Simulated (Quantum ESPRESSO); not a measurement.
# AlRh under changes of volume

One of the cells (13.196 Å³/atom); the others are scaled copies at fixed shape and fractional positions:

```
Rh Al
1.0
     2.97732    0.00000    0.00000
     0.00000    2.97732    0.00000
     0.00000    0.00000    2.97732
Rh Al
1 1
Direct
  0.50000 0.50000 0.50000
  0.00000 0.00000 0.00000
```

The cell comes from a database or a generator and needn't be the stable form of this composition.

| Quantity | Value |
| --- | --- |
| Program | Quantum ESPRESSO 7.5 |
| Functional | r2SCAN |
| Potentials or basis | SG15 PBE 1.2 |
| Cutoff | 1020 eV |
| Density cutoff | 4082 eV |
| k mesh | 7 × 7 × 7 |
| Occupations | fermi-dirac, width 0.05 eV |
| Spin | no spin polarisation |

| volume (Å³/atom) | energy over the lowest point (meV/atom) | pressure (GPa) |
| --- | --- | --- |
| 12.404 | 33.93 | 14.8 |
| 12.668 | 14.18 | 9.2 |
| 12.932 | 3.16 | 4.1 |
| 13.196 | 0.00 | -0.4 |
| 13.460 | ? | ? |
| 13.724 | 14.12 | -8.1 |
| 13.988 | 30.03 | -11.3 |

Problem. What does the run at 13.460 Å³/atom give?

Solution. Energy over the lowest point 3.89 meV/atom; pressure -4.4 GPa.

Worked out: A Birch-Murnaghan fit of order 3 (a polynomial in V^(-2/3)) to the other rows has its minimum at 13.18 Å³/atom with B0 = V·E''(V) = 215 GPa and B' = 4.4. It gives 3.89 meV/atom at 13.460 Å³/atom, against the run's 3.89, and -dE/dV = -4.4 GPa, against -4.4.

Energies are extrapolated to zero smearing.

Caveats: the potentials were made for another functional, which shifts forces and pressure.

Timing: 7 timed runs behind this (r2SCAN single point; inputs of 2 atoms) took 78 to 82 s of wall time each (median 81 s), on 2 MPI ranks of Intel Xeon Platinum 8488C (Sapphire Rapids). Launch command: `OMP_NUM_THREADS=1 mpirun -n 2 pw.x -nk 2 -in pw.in > pw.out`. The hosts were shared with other jobs, which can slow a run.
